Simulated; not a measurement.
All numbers below come from an electronic-structure code, DFT PBE, scalar-relativistic, plane waves, PAW. All cells share a 420 eV cutoff and Γ-centred k meshes spaced at most about 0.3 Å⁻¹ (about 0.25 or finer for metals, 2π included). No spin polarisation in the final relaxations.

All energies are static (0 K, no zero-point motion). Lower structures may exist.

Question: Which of these relaxed structures of Ni₂Ge is the lowest in energy?
A.

```
CELL_PARAMETERS angstrom
4.05157 0.00000 0.00000
-2.02578 3.50876 0.00000
0.00000 0.00000 2.61977
ATOMIC_POSITIONS crystal
Ni 0.33333 0.66667 0.00000
Ni 0.66667 0.33333 0.00000
Ge 0.00000 0.00000 0.50000
```

B.

```
CELL_PARAMETERS angstrom
2.51232 0.00000 0.00000
0.00000 2.51232 0.00000
0.00000 0.00000 6.97052
ATOMIC_POSITIONS crystal
Ni 0.50000 0.50000 0.33260
Ni 0.50000 0.50000 0.66740
Ge 0.50000 0.50000 0.00000
```

C.

```
CELL_PARAMETERS angstrom
4.02757 0.00000 0.00000
-2.01379 3.48798 0.00000
0.00000 0.00000 5.10099
ATOMIC_POSITIONS crystal
Ni 0.66667 0.33333 0.25000
Ni 0.33333 0.66667 0.75000
Ni 0.00000 0.00000 0.00000
Ni 0.00000 0.00000 0.50000
Ge 0.66667 0.33333 0.75000
Ge 0.33333 0.66667 0.25000
```

Answer: C. It has the Ni2In type, space group P6_3/mmc (No. 194); the next, A, with space group P6/mmm (No. 191), lies 0.37 eV/atom higher. Counting Ge atoms around Ni (those within 1.25 times the shortest such distance or 1.15 times the sum of covalent radii; a plus sign parts nearer from farther groups; a slash parts the counts of unlike sites), the lowest has Ni 3+2/6 and the next has Ni 6. The next holds Ge–Ge chains (shortest 2.62 Å); in the lowest the shortest Ge–Ge distance is 3.45 Å.

The P6_3/mmc cell at 11.9 Å³/atom was relaxed from a Materials Project cell. Trial moments died out on the coarse mesh in P6_3/mmc, P6/mmm and P4/mmm; another magnetic start might hold. Cells relaxed within their symmetry can be saddle points. Some types were kept out of the candidates beforehand, so the set may lack a known form.

Wall times with 3 to 6 atoms in the input, where recorded: PBE single point (3 runs), 4.7 to 9.8 s each; PBE cell relaxation (3 runs), 25 to 60 s each. They ran on one thread of Intel Xeon 6975P-C (Granite Rapids). Launch command: `dft run input.yaml --threads 1 --pin off --max-ram 2560MiB --backend cpu --events-out ev --progress --plain --runs-dir out`. This isn't a like-for-like benchmark. The hosts were shared with other jobs. The program was a development build.
